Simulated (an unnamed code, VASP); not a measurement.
**One calculation of GaP, two programs**

Contents of INCAR:

```
SYSTEM = GaP
PREC = Accurate
ENCUT = 520
EDIFF = 1E-6
ISMEAR = 0
SIGMA = 0.026000000000000002
LREAL = .FALSE.
LASPH = .TRUE.
NELM = 60
ALGO = Normal
ISIF = 2
LWAVE = .FALSE.
LCHARG = .FALSE.
GGA = PE
```

The input KPOINTS:

```
regular mesh
0
G
  8 8 4
  0 0 0
```

The input POSCAR:

```
GaP
1.0
    3.8417188846      0.0000000000      0.0000000000
   -1.9208594423      3.3270261483      0.0000000000
    0.0000000000      0.0000000000      6.3329327300
Ga P
2 2
Direct
    0.3333333333      0.6666666667      0.0000544900
    0.6666666667      0.3333333333      0.5000544900
    0.3333333333      0.6666666667      0.3739455100
    0.6666666667      0.3333333333      0.8739455100
```

The input input.yaml:

```yaml
crystal:
  lattice:
    - [3.8417188846, 0.0, 0.0]
    - [-1.9208594423, 3.3270261483, 0.0]
    - [0.0, 0.0, 6.33293273]
  atoms:
    - { symbol: Ga, position: [0.3333333333, 0.6666666667, 5.449e-05] }
    - { symbol: Ga, position: [0.6666666667, 0.3333333333, 0.50005449] }
    - { symbol: P, position: [0.3333333333, 0.6666666667, 0.37394551] }
    - { symbol: P, position: [0.6666666667, 0.3333333333, 0.87394551] }
hamiltonian:
  xc: pbe
  pseudopotentials: { kind: paw }
kpoints:
  mp_grid: { grid: [8, 8, 4] }
scf:
  occupations: { method: gaussian, width: 0.026 }
output:
  forces: true
  stress: true
  eigenvalues: true
```

Measurements of this composition are mostly on another form, of space group No. 216.

Alike in both runs: task single point; functional PBE; k mesh 8 × 8 × 4; occupations gaussian, width 0.026 eV; no spin polarisation.

|  | VASP | unnamed code |
| --- | --- | --- |
| version | VASP 6.6.1 | unnamed code |
| potentials or method | VASP PAW PBE potentials, release 64 (Ga_d, P) | unnamed-code PAW |
| plane-wave cutoff (eV) | 520 | 420 |
| valence electrons in the cell | 36 | 36 |

The unnamed code gave:

```
gap on the k mesh at the Fermi level (eV) : 1.37
least direct gap on the mesh (eV)         : 1.37
pressure (GPa)                            : 2.5
```

**Question.** Estimate VASP's values.

**Answer.** gap on the k mesh at the Fermi level (eV): 1.37; least direct gap on the mesh (eV): 1.37; pressure (GPa): 2.4.

A k mesh can miss the band edges. PBE gaps usually lie below the measured ones, often by a third to a half.

Cost of the runs:

|  | VASP | unnamed code |
| --- | --- | --- |
| wall time | not given | 2.6 s |
| run on | 1 core | 2 threads |
| processor | AMD EPYC 7R43 (Zen 3) | Intel Xeon at 2.7 GHz |
| launch command | `mpirun -np 1 vasp_std > vasp.out` | `dft run input.yaml --threads 2 --pin off --max-ram 5632MiB --backend cpu --events-out ev --progress --plain --runs-dir out` |

Each run was timed once on a shared host, so it is rough. A time includes anything else that the run computed. The unnamed code was a development build. These times show the scale of the cost.
